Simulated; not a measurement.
Molecular dynamics on a 1×1×1 supercell (4 atoms) of Sr₂NCl (R-3m), relaxed with r2SCAN. Forces come from PBE in a plane-wave code: Langevin thermostat and barostat (NPT), 1300 K, steps of 2 fs. Spin polarisation is off, nuclei are classical, and the run is far too short for thermal averages.

```yaml
crystal:
  lattice:
    - [1.9442560891, 1.1225167764, 7.0339264958]
    - [-1.9442560891, 1.1225167764, 7.0339264958]
    - [0.0, -2.2450335528, 7.0339264958]
  atoms:
    - { symbol: Sr, position: [0.2301990056, 0.2301990056, 0.2301990056] }
    - { symbol: Sr, position: [0.7698009944, 0.7698009944, 0.7698009944] }
    - { symbol: "N", position: [0.5, 0.5, 0.5] }
    - { symbol: Cl, position: [0.0, 0.0, 0.0] }
kpoints:
  mp_grid: { grid: [4, 4, 4] }
hamiltonian:
  xc: pbe
scf:
  occupations: { method: fermi_dirac, width: 0.112 }
md:
  ensemble: npt_langevin
  temperature: 1300
  timestep: 2.0
  n_steps: 40
  initial_velocities: maxwell_boltzmann
  seed: 9183
```

Run as `dft run input.yaml --threads 4 --pin off --max-ram 3686MiB --backend cpu --events-out ev --progress --plain --runs-dir out`. It took 52 s on 4 threads of Arm Neoverse V2, with other jobs on the host, load about 0.3 per core; peak host memory 0.47 GiB.

```tsv
step	t (fs)	T (K)	free energy F from step 0 (meV/atom)	kinetic energy (meV/atom)	pressure (GPa)	volume (Å³/atom)	largest force (eV/Å)
0	0	975	0.0	126.0	1.57	23.03	0.01
1	2	1092	1.2	141.2	1.78	23.02	0.20
2	4	1158	4.7	149.7	2.02	23.02	0.43
3	6	1011	10.4	130.6	2.18	23.01	0.66
4	8	1283	18.0	165.8	2.63	23.00	0.90
5	10	1289	28.7	166.6	3.01	22.97	1.17
6	12	1289	43.0	166.6	3.46	22.94	1.49
7	14	1329	60.0	171.8	3.97	22.91	1.84
8	16	1369	79.3	177.0	4.51	22.88	2.21
9	18	1125	99.9	145.5	4.86	22.87	2.59
10	20	1117	119.4	144.4	5.29	22.86	2.93
11	22	1018	135.7	131.6	5.58	22.86	3.19
12	24	1441	150.3	186.2	6.16	22.86	3.42
13	26	1411	162.5	182.4	6.44	22.86	3.59
14	28	1531	167.1	197.9	6.66	22.86	3.62
15	30	1662	163.6	214.8	6.70	22.89	3.52
16	32	1782	154.1	230.3	6.57	22.93	3.29
17	34	1929	141.2	249.4	6.37	22.98	2.98
18	36	1848	128.0	238.9	5.95	23.04	2.63
19	38	1947	117.2	251.6	5.62	23.11	2.30
20	40	1966	108.6	254.1	5.22	23.19	2.00
21	42	1929	102.0	249.3	4.79	23.29	1.70
22	44	1792	98.4	231.6	4.34	23.38	1.45
23	46	1970	96.2	254.6	4.11	23.46	1.43
24	48	1760	96.9	227.5	3.71	23.53	1.43
25	50	1927	101.3	249.0	3.58	23.61	1.41
26	52	2064	109.5	266.8	3.49	23.70	1.42
27	54	1485	119.9	192.0	3.04	23.78	1.50
28	56	1405	128.9	181.6	2.85	23.87	1.65
29	58	1614	138.9	208.6	2.82	23.96	1.80
30	60	1390	150.5	179.6	2.56	24.07	1.97
31	62	1147	158.4	148.3	2.25	24.17	2.07
32	64	1110	162.4	143.5	2.01	24.29	2.12
33	66	1135	164.1	146.8	1.77	24.40	2.15
34	68	984	162.7	127.2	1.41	24.50	2.12
35	70	1133	156.9	146.5	1.18	24.59	2.02
36	72	1374	146.8	177.5	0.90	24.69	1.83
37	74	1363	135.7	176.2	0.46	24.79	1.61
38	76	1405	124.4	181.7	0.05	24.89	1.36
39	78	1202	115.8	155.4	-0.45	24.99	1.11
40	80	1074	110.9	138.8	-0.85	25.07	1.18
```

The temperature goes from 975 K to 1074 K in 80 fs. The first value is 3/4 of the setting, since velocities are drawn without the motion of the centre of mass and T is counted over all atoms.

Positions (Å) and forces (eV/Å) at step 40:
```
cell (Å): 2.000 1.155 7.236; -2.000 1.155 7.236; 0.000 -2.310 7.236
Sr  -0.168  -0.234   5.108     0.116   0.840  -0.814
Sr  -0.376   0.141  16.730     0.171  -0.325   0.708
N   -0.083   0.152  10.990    -0.476  -0.069  -0.768
Cl  -0.579   0.212  -0.103     0.189  -0.446   0.875
```
